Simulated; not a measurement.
Crystal: In2Pt (Damiaoite).

```xyz
3
Lattice="0.0000 3.1820 3.1820 3.1820 0.0000 3.1820 3.1820 3.1820 0.0000" Properties=species:S:1:pos:R:3 pbc="T T T"
Pt    0.0000    0.0000    0.0000
In    4.7730    4.7730    4.7730
In    1.5910    1.5910    1.5910
```

| Quantity | Value |
| --- | --- |
| Program | unnamed code |
| Task | relaxation of cell and atoms |
| Functional | PBEsol |
| Dispersion | D3(BJ) |
| Potentials or basis | built-in PAW |
| Cutoff | 420 eV (not typed: the program's choice for these potentials) |
| k mesh | 7 × 7 × 7 |
| Occupations | fermi-dirac, width 0.05 eV |
| Spin | no spin polarisation |

At the start: volume 21.48 Å³/atom.

How do energy, volume and symmetry change on relaxing?

It ends after 4 steps and the volume is 20.90 Å³/atom (-2.7 %); space group Fm-3m (No. 225, to 0.05 Å).

Step by step:
| step | energy change (eV) | largest force (eV/Å) | volume (Å³) |
| --- | --- | --- | --- |
| 1 | 0.0000 | 0.0000 | 64.44 |
| 2 | -0.0173 | 0.0000 | 62.87 |
| 3 | -0.0175 | 0.0000 | 62.70 |
| 4 | -0.0167 | 0.0000 | 62.70 |

Final structure:
```
CELL_PARAMETERS angstrom
0.00000 3.15322 3.15322
3.15322 0.00000 3.15322
3.15322 3.15322 0.00000
ATOMIC_POSITIONS crystal
Pt 0.00000 0.00000 0.00000
In 0.75000 0.75000 0.75000
In 0.25000 0.25000 0.25000
```

Caveat: the plane-wave basis is chosen anew once the cell has moved, so the energies of steps on either side of that aren't comparable; pairwise dispersion overbinds metals, which lowers pressure and volume; the PAW data sets come from PBE, with cores solved anew for the run's functional, which leaves a small shift of forces and pressure.

Timing: a run of the PBEsol+D3(BJ) cell relaxation behind this (3 atoms in its input) needed 7.6 s of wall time on one thread of Intel Xeon at 2.3 GHz, with a peak memory of 0.4 GiB. Command: `dft run input.yaml --threads 1 --pin off --max-ram 3584MiB --backend cpu --events-out ev --progress --plain --runs-dir out`. The host was shared with other jobs. The program was a development build.
